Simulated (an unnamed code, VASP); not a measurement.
## HgSe in VASP and in the unnamed code

```xyz
2
Lattice="0.0607 3.0664 3.0664 3.0664 0.0607 3.0664 3.0664 3.0664 0.0607" Properties=species:S:1:pos:R:3 pbc="T T T"
Hg    0.0000    0.0000    0.0000
Se    4.6451    4.6451    4.6451
```

Change from the starting cell: equal xy, yz and zx shear strains of +2 %, crystal datasets.

Alike in both runs: task electric field gradients; functional PBE; k mesh 8 × 8 × 8; occupations fermi-dirac, width 0.01 eV; no spin polarisation.

```csv
,VASP,unnamed code
version,VASP 6.6.1,unnamed code
potentials or method,"VASP PAW PBE potentials, release 64 (Hg, Se), cutoff 520 eV","all-electron PAW with datasets made for the crystal, scalar-relativistic"
```

|  | VASP | unnamed code | unnamed code less VASP |
| --- | --- | --- | --- |
| pressure (GPa) | 5.3 | 5.0 | -0.30 |
| largest component of the traceless stress (GPa) | 0.97 | 0.95 | -0.022 |
| rms of the force components (eV/Å) | 0.127 | 0.122 | -0.0051 |
| Vzz of the field gradient on the site that differs most (V/Å²) | 57.5 | 48.2 | -9.28 |

Atom by atom the forces differ by 0.005 eV/Å (rms over components). The unnamed code ran all-electron here, so the differences hold the error of VASP's frozen core and of both bases. The unnamed code warned: «gradients_without_spin_orbit».

Spin-orbit coupling is left out, which matters for the levels of Hg.
